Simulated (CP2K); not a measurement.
Runs of CP2K 2026.2 on MoPt. Symmetry: P-6m2, No. 187, hexagonal system. The conventional cell has a = 2.821 Å, b = 2.821 Å, c = 4.527 Å, α = 90.00°, β = 90.00°, γ = 120.00°. Pt (site symmetry -6m2) is surrounded by 6 Mo at 2.79 Å and 6 Pt at 2.82 Å. Around Mo (site symmetry -6m2) lie 6 Pt at 2.79 Å and 6 Mo at 2.82 Å. The cell comes from a database or a generator and needn't be the stable form of this composition.

```tsv
level	cutoff of the non-local correlation (Ry)	gap on the mesh (eV)	pressure (GPa)
r2SCAN	-	none	-5.8
PBEsol	-	none	-9.5
RPBE	-	none	2.4
PBE	-	none	-1.0
vdW-DF2	300	none	(b)
rev-vdW-DF2	300	none	(a)
LDA	-	none	-13.5
```

Alike in all rows: task single point; potentials or basis POTENTIAL_UZH Pt GTH-PBE-q18, Mo GTH-PBE-q14; TZVP-MOLOPT-PBE-GTH basis; no spin polarisation; cell as given; k mesh 11 × 11 × 6; smearing fermi-dirac 0.05 eV.

Question: Fill in the values left out.

Answer: (a) -3.7; (b) 19.5.

Caveats: the basis of atomic orbitals isn't converged, which shifts pressures, moduli and gaps; the potentials were made for another functional, which shifts forces and pressure (some runs).

A k mesh can miss the band edges, and the runs leave out spin-orbit coupling on Mo, Pt.

A gap of «none» marks a metal or a gap under the smearing width.

Wall-clock times with 2 atoms in the input: vdW-DF2 single point, 84 s; PBEsol single point, 84 s; PBE single point, 95 s; RPBE single point, 1.7 min; LDA single point, 1.7 min; rev-vdW-DF2 single point, 2.1 min; r2SCAN single point, 4.1 min. They ran on one thread of Intel Xeon 6975P-C (Granite Rapids). This isn't a like-for-like benchmark. The hosts were shared, so the times are rough.
